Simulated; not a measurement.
# CaTi2O5: Ti-47 nuclear quadrupole resonance

Cell: a computed structure from the Materials Project (it need not be an observed phase).

```
Ca Ti O
1.0
     1.90770   -5.55021    0.00000
     1.90770    5.55021    0.00000
     0.00000    0.00000   11.50554
Ca Ti O
2 4 10
Direct
  0.09848 0.90152 0.25000
  0.90152 0.09848 0.75000
  0.79511 0.20489 0.09688
  0.20489 0.79511 0.90312
  0.20489 0.79511 0.59688
  0.79511 0.20489 0.40313
  0.28547 0.71453 0.75000
  0.71453 0.28547 0.25000
  0.75894 0.24106 0.57572
  0.24106 0.75894 0.42428
  0.24106 0.75894 0.07572
  0.75894 0.24106 0.92428
  0.94561 0.05439 0.12083
  0.05439 0.94561 0.87917
  0.94561 0.05439 0.37917
  0.05439 0.94561 0.62083
```

Atoms are numbered from 1 in the order listed; like atoms form one site, named after its first atom.

Computed with an electronic-structure code: DFT, PBE, plane waves and PAW, scalar-relativistic, 420 eV cutoff, Γ-centred 6×6×2 k-points, Fermi–Dirac smearing 0.02 eV.

Ti-47: I = 5/2, Q = 302.0 mb (year-2017 value). Static lattice, zero field.

**Question.** The simulated lines lie at 2.83, 3.78 MHz. What are |C_Q|, η and |V_zz| at Ti?

**Answer.** For I = 5/2 and η = 0 the lines are 3|C_Q|/20 and twice that; η pulls their ratio below 2. Here |C_Q| = 13.5 MHz, η = 0.66 and |V_zz| = 1.85 × 10²¹ V/m². The calculation gives V_zz negative; the lines don't show the sign. The site has 5 O at 1.69–2.03 Å.

The largest force is 0.5 eV/Å, so the atoms aren't at the calculated equilibrium and relaxing them would move these values.

The run behind this (16 atoms in its input) took 81 s (wall time) on one thread of Arm Neoverse N1. The command was `dft run input.yaml --threads 1 --pin off --max-ram 2560MiB --backend cpu --events-out ev --progress --plain --runs-dir out`. The host was shared, so the time is rough. The program was a development build.
